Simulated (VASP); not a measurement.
A run of VASP 6.6.1 is set up as follows.

Contents of INCAR:

```
SYSTEM = InGaP2
PREC = Accurate ; ENCUT = 520
EDIFF = 1E-8 ; ISMEAR = -1
SIGMA = 0.02 ; LREAL = .FALSE.
LASPH = .TRUE. ; NELM = 100
ALGO = Normal ; ISIF = 2
LWAVE = .FALSE. ; LCHARG = .FALSE.
GGA = BF ; LUSE_VDW = .TRUE.
ZAB_VDW = -1.8867 ; LEFG = .TRUE.
```

InGaP2.cif

```cif
data_InGaP2
_cell_length_a 4.05474353
_cell_length_b 4.05474353
_cell_length_c 19.90302832
_cell_angle_alpha 90.00000000
_cell_angle_beta 90.00000000
_cell_angle_gamma 120.00000000
_space_group_name_H-M_alt 'R3m'
_space_group_name_Hall 'R 3 -2"'
_space_group_IT_number 160
loop_
_space_group_symop_operation_xyz
'x,y,z'
'-y,x-y,z'
'-x+y,-x,z'
'-y,-x,z'
'-x+y,y,z'
'x,x-y,z'
'x+2/3,y+1/3,z+1/3'
'-y+2/3,x-y+1/3,z+1/3'
'-x+y+2/3,-x+1/3,z+1/3'
'-y+2/3,-x+1/3,z+1/3'
'-x+y+2/3,y+1/3,z+1/3'
'x+2/3,x-y+1/3,z+1/3'
'x+1/3,y+2/3,z+2/3'
'-y+1/3,x-y+2/3,z+2/3'
'-x+y+1/3,-x+2/3,z+2/3'
'-y+1/3,-x+2/3,z+2/3'
'-x+y+1/3,y+2/3,z+2/3'
'x+1/3,x-y+2/3,z+2/3'
loop_
_atom_site_label
_atom_site_type_symbol
_atom_site_symmetry_multiplicity
_atom_site_Wyckoff_symbol
_atom_site_fract_x
_atom_site_fract_y
_atom_site_fract_z
_atom_site_occupancy
In1 In 3 a 0.3333333333 0.6666666667 0.1669136667 1
Ga1 Ga 3 a 0.0000000000 0.0000000000 0.0002190000 1
P1 P 3 a 0.3333333333 0.6666666667 0.2966246667 1
P2 P 3 a 0.0000000000 0.0000000000 0.1195750000 1
```

The input KPOINTS:

```
Automatic mesh
0
G
  8 8 2
  0 0 0
```

POSCAR

```
In Ga P 
 1.0000000000000000
     4.0547435299999997    0.0000000000000000    0.0000000000000000
    -2.0273717649999989    3.5115109028105902    0.0000000000000000
     0.0000000000000000    0.0000000000000000   19.9030283200000007
 In  Ga  P  
   3   3   6
Cartesian
 -0.0000000002027365  2.3410072686574437  3.3220874353251411
  4.0547435297972623  0.0000000001170504  9.9564302086584746
  2.0273717647972629  1.1705036343872468 16.5907729819918082
  0.0000000000000000  0.0000000000000000  0.0043587632020800
  2.0273717650000003  1.1705036342701967  6.6387015365354136
  0.0000000000000007  2.3410072685403933 13.2730443098687463
 -0.0000000002027365  2.3410072686574437  5.9037291417406612
  4.0547435297972623  0.0000000001170504 12.5380719150739957
  2.0273717647972629  1.1705036343872468 19.1724146884073257
  0.0000000000000000  0.0000000000000000  2.3799046113640001
  2.0273717650000003  1.1705036342701967  9.0142473846973328
  0.0000000000000007  2.3410072685403933 15.6485901580306663
```

Potentials or basis: VASP PAW PBE potentials, release 64 (In_d, Ga_d, P).

Run with:

```sh
$ ase convert -i cif -o vasp InGaP2.cif POSCAR
$ cat potpaw_PBE.64/In_d/POTCAR potpaw_PBE.64/Ga_d/POTCAR potpaw_PBE.64/P/POTCAR > POTCAR
$ mpirun -np 1 vasp_std > vasp.out
```

(1) What does it give for the band gap on the k mesh?

(2) Predict the pressure.

(3) Estimate the largest force.

Answers

(1) 0.60 eV.

(2) 0.7 GPa.

(3) 0.064 eV/Å.

Caveat: the PAW data sets were made with another functional, which shifts forces and pressure a little; spin-orbit coupling is left out, which moves the levels of the heavy elements.

Cost: the VASP run behind this (12 atoms in its input) took 10 min on one MPI rank of AMD EPYC 7R43 (Zen 3). The host was shared with other jobs, which can slow a run.
